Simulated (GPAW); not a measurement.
# AgCl (Chlorargyrite) (Fm-3m) in GPAW: a series of runs

One crystal, AgCl (Chlorargyrite), is run at these levels: PBEsol; tasks: relaxation of cell and atoms.

All numbers are computed with GPAW 26.7.0; they aren't measurements. Logs are shortened: lines on timing, memory, paths and dates and some standing lists are left out, and cuts for length are marked. The log counts tension as positive stress, the text compression.

### Step 1. The structure

It takes space group Fm-3m (No. 225, cubic). The conventional cell has a = 5.470 Å, b = 5.470 Å, c = 5.470 Å, α = 90.00°, β = 90.00°, γ = 90.00°. Around Ag (site symmetry m-3m) lie 6 Cl at 2.73 Å. Around Cl (site symmetry m-3m) lie 6 Ag at 2.73 Å.

### Step 2. Relaxation of cell and atoms, PBEsol, target pressure 5 GPa, at which the enthalpy is minimised

run.py

```python
from ase import Atoms
from ase.filters import FrechetCellFilter
from ase.io import write
from ase.optimize import BFGS
from ase.units import GPa
from gpaw import GPAW, PW, setup_paths

setup_paths.insert(0, '.')

atoms = Atoms(['Ag', 'Cl'],
              cell=[[0.0, 2.735, 2.735],
                    [2.735, 0.0, 2.735],
                    [2.735, 2.735, 0.0]],
              scaled_positions=[[0.0, 0.0, 0.0],
                                [0.5, 0.5, 0.5]],
              pbc=True)

calc = GPAW(mode=PW(600),
            xc='PBEsol',
            kpts={'size': (8, 8, 8), 'gamma': True},
            occupations={'name': 'fermi-dirac', 'width': 0.05},
            nbands=23,
            convergence={'density': 1e-05, 'forces': 0.0001},
            maxiter=150,
            txt='gpaw.txt')
atoms.calc = calc
opt = BFGS(FrechetCellFilter(atoms, scalar_pressure=5 * GPa), trajectory='relax.traj', logfile='-')
done = opt.run(fmax=0.02, steps=60)
calc.write('gs.gpw')
write('result.traj', atoms)
print('Converged:', done)
print('Cell:', atoms.cell.cellpar().round(4))
print('Volume:', round(atoms.get_volume(), 4))
print(atoms.get_scaled_positions().round(5))
```

Potentials or basis: PAW data sets generated in the run's folder for this functional, pw.

Command:

```
gpaw-setup -f PBEsol Ag Cl
OMP_NUM_THREADS=1 python run.py
```

gpaw.txt:

```text
__  _  _
 | _ |_)|_||  |
 |__||  | ||/\| - 26.7.0

Input parameters:
  mode=PW(ecut=600.0),
  convergence={'density': 1e-05, 'forces': 0.0001},
  kpts=MonkhorstPack(size=(8, 8, 8), gamma=True),
  maxiter=150,
  nbands=23,
  occupations=Occupations(name='fermi-dirac', width=0.05),
  xc=XC(name='PBEsol')

Diagonalizing LCAO Hamiltonian
Converting LCAO to pw mode

                Cl

       Ag

Atoms  # Å, Bohr magnetons
|   | symbol |        x |        y |        z |    initial magnetic moments |
|---|--------|----------|----------|----------|-----------------------------|
| 0 |     Ag | 0.000000 | 0.000000 | 0.000000 | ( 0.0000,  0.0000,  0.0000) |
| 1 |     Cl | 2.735000 | 2.735000 | 2.735000 | ( 0.0000,  0.0000,  0.0000) |

Unit cell  # Å
| periodic |        x |        y |        z |  lengths |    angles |
|----------|----------|----------|----------|----------|-----------|
|      yes | 0.000000 | 2.735000 | 2.735000 | 3.867874 | 60.000000 |
|      yes | 2.735000 | 0.000000 | 2.735000 | 3.867874 | 60.000000 |
|      yes | 2.735000 | 2.735000 | 0.000000 | 3.867874 | 60.000000 |

Number of symmetries: 48
Symmetry operations  # r_c * U_cc + t_c -> r_c
|    | kind |            matrix            |
|----|------|------------------------------|
|  0 |  σ   |  1, 0, 0,  1, 0,-1,  1,-1, 0 |
|  1 |  C2  |  1, 0, 0,  1,-1, 0,  1, 0,-1 |
|  2 |  E   |  1, 0, 0,  0, 1, 0,  0, 0, 1 |
|  3 |  σ   |  1, 0, 0,  0, 0, 1,  0, 1, 0 |
|  4 |  C4  |  1, 0,-1,  1, 0, 0,  1,-1, 0 |
|  5 |  S6  |  1, 0,-1,  1,-1, 0,  1, 0, 0 |
|  6 |  σ   |  1, 0,-1,  0, 1,-1,  0, 0,-1 |
|  7 |  C3  |  1, 0,-1,  0, 0,-1,  0, 1,-1 |
|  8 |  S6  |  1,-1, 0,  1, 0, 0,  1, 0,-1 |
|  9 |  C4  |  1,-1, 0,  1, 0,-1,  1, 0, 0 |
| 10 |  C3  |  1,-1, 0,  0,-1, 1,  0,-1, 0 |
| 11 |  σ   |  1,-1, 0,  0,-1, 0,  0,-1, 1 |
| 12 |  σ   |  0, 1, 0,  1, 0, 0,  0, 0, 1 |
| 13 |  C4  |  0, 1, 0,  0, 1,-1, -1, 1, 0 |
| 14 |  C3  |  0, 1, 0,  0, 0, 1,  1, 0, 0 |
| 15 |  S6  |  0, 1, 0, -1, 1, 0,  0, 1,-1 |
| 16 |  C2  |  0, 1,-1,  1, 0,-1,  0, 0,-1 |
| 17 |  σ   |  0, 1,-1,  0, 1, 0, -1, 1, 0 |
| 18 |  S4  |  0, 1,-1,  0, 0,-1,  1, 0,-1 |
| 19 |  C4  |  0, 1,-1, -1, 1, 0,  0, 1, 0 |
| 20 |  C3  |  0, 0, 1,  1, 0, 0,  0, 1, 0 |
| 21 |  σ   |  0, 0, 1,  0, 1, 0,  1, 0, 0 |
[... 201 lines left out ...]
|          8 |         1.861 |     2.000 |
|          9 |         1.950 |     2.000 |
[... 8 lines left out ...]
|         18 |        17.921 |     0.000 |
|         19 |        17.921 |     0.000 |
|        ... |               |           |
|         22 |        24.516 |     0.000 |

Gap: 0.704 eV
Transition (v -> c):
  (s=0, k=28, n=11, [0.50, 0.50, 0.50]) -> (s=0, k=0, n=12, [0.00, 0.00, 0.00])
Direct/indirect transitions are different
Direct gap: 3.173 eV
Transition at: (s=0, k=2, n=11, [0.12, 0.12, 0.12])

Stress tensor  # eV/Ang^3
|        x |         y |         z |
|----------|-----------|-----------|
| 0.003632 |  0.000000 |  0.000000 |
| 0.000000 |  0.003632 | -0.000000 |
| 0.000000 | -0.000000 |  0.003632 |

Forces  # eV/Ang
|        x |        y |        z |
|----------|----------|----------|
|  0.00000 | -0.00000 | -0.00000 |  # Ag   0
| -0.00000 |  0.00000 |  0.00000 |  # Cl   1

Interpolating wave functions to new cell

                Cl

       Ag

Atoms  # Å, Bohr magnetons
|   | symbol |         x |         y |         z |    initial magnetic moments |
|---|--------|-----------|-----------|-----------|-----------------------------|
| 0 |     Ag | -0.000000 | -0.000000 | -0.000000 | ( 0.0000,  0.0000,  0.0000) |
| 1 |     Cl |  2.721111 |  2.721111 |  2.721111 | ( 0.0000,  0.0000,  0.0000) |

Unit cell  # Å
| periodic |        x |         y |         z |  lengths |    angles |
|----------|----------|-----------|-----------|----------|-----------|
|      yes | 0.000000 |  2.721111 |  2.721111 | 3.848232 | 60.000000 |
|      yes | 2.721111 | -0.000000 |  2.721111 | 3.848232 | 60.000000 |
|      yes | 2.721111 |  2.721111 | -0.000000 | 3.848232 | 60.000000 |

Number of symmetries: 48
Symmetry operations  # r_c * U_cc + t_c -> r_c
|    | kind |            matrix            |
|----|------|------------------------------|
|  0 |  σ   |  1, 0, 0,  1, 0,-1,  1,-1, 0 |
|  1 |  C2  |  1, 0, 0,  1,-1, 0,  1, 0,-1 |
|  2 |  E   |  1, 0, 0,  0, 1, 0,  0, 0, 1 |
|  3 |  σ   |  1, 0, 0,  0, 0, 1,  0, 1, 0 |
|  4 |  C4  |  1, 0,-1,  1, 0, 0,  1,-1, 0 |
|  5 |  S6  |  1, 0,-1,  1,-1, 0,  1, 0, 0 |
|  6 |  σ   |  1, 0,-1,  0, 1,-1,  0, 0,-1 |
|  7 |  C3  |  1, 0,-1,  0, 0,-1,  0, 1,-1 |
|  8 |  S6  |  1,-1, 0,  1, 0, 0,  1, 0,-1 |
|  9 |  C4  |  1,-1, 0,  1, 0,-1,  1, 0, 0 |
| 10 |  C3  |  1,-1, 0,  0,-1, 1,  0,-1, 0 |
| 11 |  σ   |  1,-1, 0,  0,-1, 0,  0,-1, 1 |
| 12 |  σ   |  0, 1, 0,  1, 0, 0,  0, 0, 1 |
| 13 |  C4  |  0, 1, 0,  0, 1,-1, -1, 1, 0 |
| 14 |  C3  |  0, 1, 0,  0, 0, 1,  1, 0, 0 |
| 15 |  S6  |  0, 1, 0, -1, 1, 0,  0, 1,-1 |
[... 222 lines left out ...]
Gap: 0.703 eV
Transition (v -> c):
  (s=0, k=28, n=11, [0.50, 0.50, 0.50]) -> (s=0, k=0, n=12, [0.00, 0.00, 0.00])
Direct/indirect transitions are different
Direct gap: 3.228 eV
Transition at: (s=0, k=2, n=11, [0.12, 0.12, 0.12])

Stress tensor  # eV/Ang^3
|         x |         y |         z |
|-----------|-----------|-----------|
| -0.001709 |  0.000000 | -0.000000 |
|  0.000000 | -0.001709 | -0.000000 |
| -0.000000 | -0.000000 | -0.001709 |

Forces  # eV/Ang
|       x |        y |       z |
|---------|----------|---------|
| 0.00000 | -0.00000 | 0.00000 |  # Ag   0
| 0.00000 |  0.00000 | 0.00000 |  # Cl   1

Interpolating wave functions to new cell

               Cl

       Ag

Atoms  # Å, Bohr magnetons
|   | symbol |        x |        y |        z |    initial magnetic moments |
|---|--------|----------|----------|----------|-----------------------------|
| 0 |     Ag | 0.000000 | 0.000000 | 0.000000 | ( 0.0000,  0.0000,  0.0000) |
| 1 |     Cl | 2.652455 | 2.652455 | 2.652455 | ( 0.0000,  0.0000,  0.0000) |

Unit cell  # Å
| periodic |        x |         y |         z |  lengths |    angles |
|----------|----------|-----------|-----------|----------|-----------|
|      yes | 0.000000 |  2.652455 |  2.652455 | 3.751137 | 60.000000 |
|      yes | 2.652455 | -0.000000 |  2.652455 | 3.751137 | 60.000000 |
|      yes | 2.652455 |  2.652455 | -0.000000 | 3.751137 | 60.000000 |
[... 243 lines left out ...]
Gap: 0.716 eV
Transition (v -> c):
  (s=0, k=28, n=11, [0.50, 0.50, 0.50]) -> (s=0, k=0, n=12, [0.00, 0.00, 0.00])
Direct/indirect transitions are different
Direct gap: 3.539 eV
Transition at: (s=0, k=2, n=11, [0.12, 0.12, 0.12])

Stress tensor  # eV/Ang^3
|         x |         y |         z |
|-----------|-----------|-----------|
| -0.035835 |  0.000000 | -0.000000 |
|  0.000000 | -0.035835 | -0.000000 |
| -0.000000 | -0.000000 | -0.035835 |

Forces  # eV/Ang
|       x |        y |        z |
|---------|----------|----------|
| 0.00000 | -0.00000 | -0.00000 |  # Ag   0
| 0.00000 |  0.00000 |  0.00000 |  # Cl   1

Interpolating wave functions to new cell

               Cl

       Ag

Atoms  # Å, Bohr magnetons
|   | symbol |        x |        y |        z |    initial magnetic moments |
|---|--------|----------|----------|----------|-----------------------------|
| 0 |     Ag | 0.000000 | 0.000000 | 0.000000 | ( 0.0000,  0.0000,  0.0000) |
| 1 |     Cl | 2.661067 | 2.661067 | 2.661067 | ( 0.0000,  0.0000,  0.0000) |

Unit cell  # Å
| periodic |        x |         y |         z |  lengths |    angles |
|----------|----------|-----------|-----------|----------|-----------|
|      yes | 0.000000 |  2.661067 |  2.661067 | 3.763318 | 60.000000 |
|      yes | 2.661067 | -0.000000 |  2.661067 | 3.763318 | 60.000000 |
|      yes | 2.661067 |  2.661067 | -0.000000 | 3.763318 | 60.000000 |
[... 242 lines left out ...]
Gap: 0.713 eV
Transition (v -> c):
  (s=0, k=28, n=11, [0.50, 0.50, 0.50]) -> (s=0, k=0, n=12, [0.00, 0.00, 0.00])
Direct/indirect transitions are different
Direct gap: 3.496 eV
Transition at: (s=0, k=2, n=11, [0.12, 0.12, 0.12])

Stress tensor  # eV/Ang^3
|         x |         y |         z |
|-----------|-----------|-----------|
| -0.030751 |  0.000000 | -0.000000 |
|  0.000000 | -0.030751 | -0.000000 |
| -0.000000 | -0.000000 | -0.030751 |

Forces  # eV/Ang
|       x |        y |       z |
|---------|----------|---------|
| 0.00000 | -0.00000 | 0.00000 |  # Ag   0
| 0.00000 | -0.00000 | 0.00000 |  # Cl   1

# Writing to gs.gpw (mode='')
```

Wall time 91 s (1 thread of AMD EPYC 7R43 (Zen 3), shared host); peak memory 0.2 GiB.

Results:

* Free energy: -6.1147 eV
* Relaxed volume: 18.84 Å³/atom
* Relaxed cell: a = 3.763 Å, b = 3.763 Å, c = 3.763 Å, α = 60.00°, β = 60.00°, γ = 60.00°
* Space group after relaxing (to 0.05 Å): Fm-3m (No. 225)
* Energy change on relaxing (the enthalpy is what falls): +20.6 meV/atom
* Ionic steps: 4
* Pressure after relaxing: 4.9 GPa
* Band gap on the k mesh: 0.71 eV, indirect (least direct gap 3.50 eV)

The path:
| step | energy change (eV) | largest force (eV/Å) | pressure (GPa) | volume (Å³) |
| --- | --- | --- | --- | --- |
| 1 | 0.0000 | 0.0000 | -0.58 | 40.92 |
| 2 | -0.0003 | 0.0000 | 0.27 | 40.30 |
| 3 | 0.0536 | 0.0000 | 5.74 | 37.32 |
| 4 | 0.0412 | 0.0000 | 4.93 | 37.69 |

Final structure:
```xyz
2
Lattice="0.0000 2.6611 2.6611 2.6611 0.0000 2.6611 2.6611 2.6611 0.0000" Properties=species:S:1:pos:R:3 pbc="T T T"
Ag    0.0000    0.0000    0.0000
Cl    2.6611    2.6611    2.6611
```

Caveat: the real-space grid changes only in steps as the cell moves. A k mesh can miss the band edges.

### Step 3. Relaxation of cell and atoms, PBEsol, target pressure 10 GPa, at which the enthalpy is minimised

run.py: that of step 2 with these lines changed.

```diff
@@ -26,3 +26,3 @@
 atoms.calc = calc
-opt = BFGS(FrechetCellFilter(atoms, scalar_pressure=5 * GPa), trajectory='relax.traj', logfile='-')
+opt = BFGS(FrechetCellFilter(atoms, scalar_pressure=10 * GPa), trajectory='relax.traj', logfile='-')
 done = opt.run(fmax=0.02, steps=60)
```

Potentials or basis: PAW data sets generated in the run's folder for this functional, pw.

Command:

```
gpaw-setup -f PBEsol Ag Cl
OMP_NUM_THREADS=1 python run.py
```

gpaw.txt:

```text
__  _  _
 | _ |_)|_||  |
 |__||  | ||/\| - 26.7.0

Input parameters:
  mode=PW(ecut=600.0),
  convergence={'density': 1e-05, 'forces': 0.0001},
  kpts=MonkhorstPack(size=(8, 8, 8), gamma=True),
  maxiter=150,
  nbands=23,
  occupations=Occupations(name='fermi-dirac', width=0.05),
  xc=XC(name='PBEsol')

Diagonalizing LCAO Hamiltonian
Converting LCAO to pw mode

                Cl

       Ag

Atoms  # Å, Bohr magnetons
|   | symbol |        x |        y |        z |    initial magnetic moments |
|---|--------|----------|----------|----------|-----------------------------|
| 0 |     Ag | 0.000000 | 0.000000 | 0.000000 | ( 0.0000,  0.0000,  0.0000) |
| 1 |     Cl | 2.735000 | 2.735000 | 2.735000 | ( 0.0000,  0.0000,  0.0000) |

Unit cell  # Å
| periodic |        x |        y |        z |  lengths |    angles |
|----------|----------|----------|----------|----------|-----------|
|      yes | 0.000000 | 2.735000 | 2.735000 | 3.867874 | 60.000000 |
|      yes | 2.735000 | 0.000000 | 2.735000 | 3.867874 | 60.000000 |
|      yes | 2.735000 | 2.735000 | 0.000000 | 3.867874 | 60.000000 |

Number of symmetries: 48
Symmetry operations  # r_c * U_cc + t_c -> r_c
|    | kind |            matrix            |
|----|------|------------------------------|
|  0 |  σ   |  1, 0, 0,  1, 0,-1,  1,-1, 0 |
|  1 |  C2  |  1, 0, 0,  1,-1, 0,  1, 0,-1 |
|  2 |  E   |  1, 0, 0,  0, 1, 0,  0, 0, 1 |
|  3 |  σ   |  1, 0, 0,  0, 0, 1,  0, 1, 0 |
|  4 |  C4  |  1, 0,-1,  1, 0, 0,  1,-1, 0 |
|  5 |  S6  |  1, 0,-1,  1,-1, 0,  1, 0, 0 |
|  6 |  σ   |  1, 0,-1,  0, 1,-1,  0, 0,-1 |
|  7 |  C3  |  1, 0,-1,  0, 0,-1,  0, 1,-1 |
|  8 |  S6  |  1,-1, 0,  1, 0, 0,  1, 0,-1 |
[... 173 lines left out ...]
SCF iterations
|iter     | |      energy | eigst |  dens |force |
|---------|-|-------------|-------|-------|------|
|iter:   1| |   -6.292612 | -0.51 |       |      |
|iter:   2| |   -6.265602 | -2.31 | -1.57 |      |
|iter:   3| |   -6.158027 | -2.49 | -1.61 |      |
|iter:   4| |   -6.156203 | -3.97 | -2.07 |      |
|iter:   5| |   -6.155829c| -4.50 | -2.50 |      |
|iter:   6| |   -6.155843c| -5.89 | -3.26 |      |
|iter:   7| |   -6.155847c| -7.17 | -3.79 |      |
|iter:   8| |   -6.155847c| -7.91c| -4.98 |      |
|iter:   9| |   -6.155847c| -8.77c| -5.63c|      |
|iter:  10| |   -6.155847c| -9.38c| -6.36c|-23.55c|

Converged in 10 steps
Energy contributions relative to reference atoms: (reference = -157065.071766)

[... 620 lines left out ...]
|  0.00000 | 0.00000 |  0.00000 |  # Cl   1

Interpolating wave functions to new cell

               Cl

       Ag

Atoms  # Å, Bohr magnetons
|   | symbol |         x |        y |        z |    initial magnetic moments |
|---|--------|-----------|----------|----------|-----------------------------|
| 0 |     Ag | -0.000000 | 0.000000 | 0.000000 | ( 0.0000,  0.0000,  0.0000) |
| 1 |     Cl |  2.616081 | 2.616081 | 2.616081 | ( 0.0000,  0.0000,  0.0000) |

Unit cell  # Å
| periodic |        x |         y |         z |  lengths |    angles |
|----------|----------|-----------|-----------|----------|-----------|
|      yes | 0.000000 |  2.616081 |  2.616081 | 3.699697 | 60.000000 |
|      yes | 2.616081 | -0.000000 |  2.616081 | 3.699697 | 60.000000 |
|      yes | 2.616081 |  2.616081 | -0.000000 | 3.699697 | 60.000000 |
[... 250 lines left out ...]
Stress tensor  # eV/Ang^3
|         x |         y |         z |
|-----------|-----------|-----------|
| -0.060340 |  0.000000 | -0.000000 |
|  0.000000 | -0.060340 | -0.000000 |
| -0.000000 | -0.000000 | -0.060340 |

Forces  # eV/Ang
|       x |        y |       z |
|---------|----------|---------|
| 0.00000 |  0.00000 | 0.00000 |  # Ag   0
| 0.00000 | -0.00000 | 0.00000 |  # Cl   1

Interpolating wave functions to new cell

               Cl

       Ag

Atoms  # Å, Bohr magnetons
|   | symbol |         x |        y |        z |    initial magnetic moments |
|---|--------|-----------|----------|----------|-----------------------------|
| 0 |     Ag | -0.000000 | 0.000000 | 0.000000 | ( 0.0000,  0.0000,  0.0000) |
| 1 |     Cl |  2.613397 | 2.613397 | 2.613397 | ( 0.0000,  0.0000,  0.0000) |

Unit cell  # Å
| periodic |        x |         y |         z |  lengths |    angles |
|----------|----------|-----------|-----------|----------|-----------|
|      yes | 0.000000 |  2.613397 |  2.613397 | 3.695902 | 60.000000 |
|      yes | 2.613397 | -0.000000 |  2.613397 | 3.695902 | 60.000000 |
|      yes | 2.613397 |  2.613397 | -0.000000 | 3.695902 | 60.000000 |
[... 187 lines left out ...]
SCF iterations
|iter     | |      energy | eigst |  dens |force |
|---------|-|-------------|-------|-------|------|
|iter:   1| |   -6.023405 | -3.55 |       |      |
|iter:   2| |   -6.023255 | -6.10 | -2.66 |      |
|iter:   3| |   -6.022676c| -5.03 | -2.70 |      |
|iter:   4| |   -6.022673c| -6.61 | -3.57 |      |
|iter:   5| |   -6.022674c| -6.95 | -3.96 |      |
|iter:   6| |   -6.022674c| -8.26c| -4.60 |      |
|iter:   7| |   -6.022674c| -9.04c| -5.20c|      |
|iter:   8| |   -6.022674c| -8.85c| -5.52c|-24.04c|

Converged in 8 steps
Energy contributions relative to reference atoms: (reference = -157065.071766)

Energy contributions:
  Kinetic:          17.243064
  Coulomb:         -15.043862
  Zero:              0.060590
  External:          0.000000
  Xc:               -8.282461
  Entropy:          -0.000009
  Spinorbit:         0.000000
  ----------------------------
  Free energy:      -6.022678
  Extrapolated:     -6.022674
[... 35 lines left out ...]
Stress tensor  # eV/Ang^3
|         x |         y |         z |
|-----------|-----------|-----------|
| -0.062355 |  0.000000 | -0.000000 |
|  0.000000 | -0.062355 | -0.000000 |
| -0.000000 | -0.000000 | -0.062355 |

Forces  # eV/Ang
|       x |        y |        z |
|---------|----------|----------|
| 0.00000 | -0.00000 | -0.00000 |  # Ag   0
| 0.00000 |  0.00000 | -0.00000 |  # Cl   1

# Writing to gs.gpw (mode='')
```

stdout:

```text
Step          Energy          fmax
BFGS:    0       -3.602025        1.351223
BFGS:    1       -3.672487        1.104064
BFGS:    2       -3.788351        0.263672
BFGS:    3       -3.794535        0.037149
BFGS:    4       -3.794571        0.001069
Converged: True
Cell: [ 3.6959  3.6959  3.6959 60.     60.     60.    ]
Volume: 35.6982
[[0.  0.  0. ]
 [0.5 0.5 0.5]]
```

Wall time 1.8 min (1 thread of AMD EPYC 7R43 (Zen 3), shared host); peak memory 0.21 GiB.

What came out:

- Free energy: -6.0227 eV
- Relaxed volume: 17.85 Å³/atom
- Relaxed cell: a = 3.696 Å, b = 3.696 Å, c = 3.696 Å, α = 60.00°, β = 60.00°, γ = 60.00°
- Space group after relaxing (to 0.05 Å): Fm-3m (No. 225)
- Energy change on relaxing (the enthalpy is what falls): +66.6 meV/atom
- Ionic steps: 5
- Pressure after relaxing: 10.0 GPa
- Band gap on the k mesh: 0.74 eV, indirect (least direct gap 3.43 eV)

Step by step:
```tsv
step	energy change (eV)	largest force (eV/Å)	pressure (GPa)	volume (Å³)
1	0.0000	0.0000	-0.58	40.92
2	0.0024	0.0000	1.10	39.75
3	0.1876	0.0000	12.42	34.93
4	0.1263	0.0000	9.67	35.81
5	0.1332	0.0000	9.99	35.70
```

Final structure:
```
CELL_PARAMETERS angstrom
0.00000 2.61340 2.61340
2.61340 0.00000 2.61340
2.61340 2.61340 0.00000
ATOMIC_POSITIONS crystal
Ag 0.00000 0.00000 0.00000
Cl 0.50000 0.50000 0.50000
```

Caveat: the real-space grid changes only in steps as the cell moves. A k mesh can miss the band edges.

(Continued in part 2 of 2.)
